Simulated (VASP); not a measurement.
# SiO2 (Quartz): relaxation of cell and atoms with LDA

SiO2 (Quartz):

```
Si O
1.0
     4.86227    0.00000    0.00000
    -2.43114    4.21085    0.00000
     0.00000    0.00000    5.36488
Si O
3 6
Direct
  0.53606 0.00000 0.33333
  0.00000 0.53606 0.66667
  0.46394 0.46394 0.00000
  0.13375 0.41104 0.88859
  0.58896 0.72272 0.22192
  0.27728 0.86625 0.55525
  0.41104 0.13375 0.11141
  0.72272 0.58896 0.77808
  0.86625 0.27728 0.44475
```

| Item | Value |
| --- | --- |
| Program | VASP 6.6.1 |
| Task | relaxation of cell and atoms |
| Functional | LDA |
| Potentials or basis | VASP PAW LDA potentials, release 64 (Si, O) |
| Cutoff | 600 eV |
| k mesh | 6 × 6 × 5 |
| Occupations | gaussian, width 0.03 eV |
| Spin | no spin polarisation |
| Further INCAR settings | ALGO = Normal; EDIFF = 1e-07; IBRION = 2; EDIFFG = -0.005; NSW = 90; ISIF = 3 |

```json
{
 "Relaxed volume": "12.21 Å³/atom",
 "Relaxed cell": "a = 4.863 Å, b = 4.863 Å, c = 5.366 Å, α = 90.00°, β = 90.00°, γ = 120.00°",
 "Space group after relaxing (to 0.05 Å)": "P3_121 (No. 152)",
 "Energy gained by relaxing": "0.0 meV/atom",
 "Ionic steps": "7",
 "Pressure after relaxing": "0.0 GPa",
 "Largest force after relaxing": "0.005 eV/Å",
 "Band gap on the k mesh": "5.83 eV, indirect (least direct gap 6.12 eV)"
}
```

Forces on the atoms (eV/Å):
```
Si  -0.002  0.000  0.000
Si   0.001 -0.001  0.000
Si   0.001  0.001  0.000
O   -0.004  0.001 -0.002
O    0.002 -0.004 -0.002
O    0.003  0.003 -0.002
O    0.003 -0.003  0.002
O   -0.004 -0.001  0.002
O    0.002  0.004  0.002
```

Final structure:
```
CELL_PARAMETERS angstrom
4.86307 0.00000 0.00000
-2.43154 4.21154 0.00000
0.00000 0.00000 5.36563
ATOMIC_POSITIONS crystal
Si 0.53614 0.00000 0.33333
Si 0.00000 0.53614 0.66667
Si 0.46386 0.46386 0.00000
O 0.13369 0.41103 0.88860
O 0.58897 0.72266 0.22193
O 0.27734 0.86631 0.55527
O 0.41103 0.13369 0.11140
O 0.72266 0.58897 0.77807
O 0.86631 0.27734 0.44473
```

Levels at points of the mesh, in eV from the valence-band top:
```tsv
k point	band 20	band 21	band 22	band 23	band 24	band 25	band 26	band 27	band 28	band 29
(0.00, 0.00, 0.00)	-1.05	-1.05	-0.86	-0.29	-0.29	5.83	9.03	9.03	9.71	9.71
(0.50, 0.00, 0.00)	-1.11	-1.02	-0.73	-0.28	-0.05	8.16	8.86	9.40	9.43	10.43
```

Wall time 110 s on 4 MPI ranks on AMD EPYC 7R13 Processor (Zen 3) (shared host), peak memory 0.23 GiB a rank.

Caveat: an odd mesh through Γ misses points on the zone boundary, where band edges often lie. A hybrid or GW would open this gap; LDA tends to underestimate it.
